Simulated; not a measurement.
BaFeO3:

```
CELL_PARAMETERS angstrom
4.02000 0.00000 0.00000
0.00000 4.02000 0.00000
0.00000 0.00000 4.02000
ATOMIC_POSITIONS crystal
Ba 0.00000 0.00000 0.00000
Fe 0.50000 0.50000 0.50000
O 0.50000 0.00000 0.50000
O 0.00000 0.50000 0.50000
O 0.50000 0.50000 0.00000
```

| Quantity | Value |
| --- | --- |
| Program | unnamed code |
| Task | relaxation of cell and atoms |
| Functional | revPBE |
| Potentials or basis | built-in PAW |
| Cutoff | 420 eV (not typed: the program's choice for these potentials) |
| k mesh | 7 × 7 × 7 |
| Occupations | fermi-dirac, width 0.05 eV |
| Spin | collinear spin, ferromagnetic start |
| Starting moments | [0.0, 3.0, 0.0, 0.0, 0.0] μB |

At the start: volume 12.99 Å³/atom.

How do energy, volume and symmetry change on relaxing?

It ends after 6 steps and the volume is 12.72 Å³/atom (-2.1 %); space group Pm-3m (No. 221, to 0.05 Å); moment 3.86 μB per cell.

The path:
| step | energy change (eV) | largest force (eV/Å) | volume (Å³) |
| --- | --- | --- | --- |
| 1 | 0.0000 | 0.0000 | 64.96 |
| 2 | -0.0148 | 0.0000 | 63.84 |
| 3 | -0.0159 | 0.0000 | 63.62 |
| 4 | -0.0119 | 0.0000 | 63.62 |
| 5 | -0.0120 | 0.0000 | 63.58 |
| 6 | -0.0119 | 0.0000 | 63.58 |

Final structure:
```cif
data_structure
_symmetry_space_group_name_H-M 'P 1'
_symmetry_Int_Tables_number 1
_cell_length_a 3.9912
_cell_length_b 3.9912
_cell_length_c 3.9912
_cell_angle_alpha 90.000
_cell_angle_beta 90.000
_cell_angle_gamma 90.000
_cell_volume 63.58
loop_
_atom_site_label
_atom_site_type_symbol
_atom_site_fract_x
_atom_site_fract_y
_atom_site_fract_z
_atom_site_occupancy
Ba1 Ba 0.00000 0.00000 0.00000 1
Fe1 Fe 0.50000 0.50000 0.50000 1
O1 O 0.50000 0.00000 0.50000 1
O2 O 0.00000 0.50000 0.50000 1
O3 O 0.50000 0.50000 0.00000 1
```

Caveat: the plane-wave basis is chosen anew once the cell has moved, so the energies of steps on either side of that aren't comparable; the pressure holds a Pulay correction of +0.5 GPa for the finite cutoff; a cell with one magnetic atom can't hold antiferromagnetic order, which such compounds often take; the PAW data sets come from PBE, with cores solved anew for the run's functional, which leaves a small shift of forces and pressure.

Timing: the revPBE cell relaxation behind this (5 atoms in its input) took 6.2 s of wall time on 2 threads of AMD EPYC 9R45 (Zen 5), with a peak memory of 0.47 GiB. The command was `dft run input.yaml --threads 2 --pin off --max-ram 5632MiB --backend cpu --events-out ev --progress --plain --runs-dir out`. The host was shared, so the time is rough. The program was a development build.
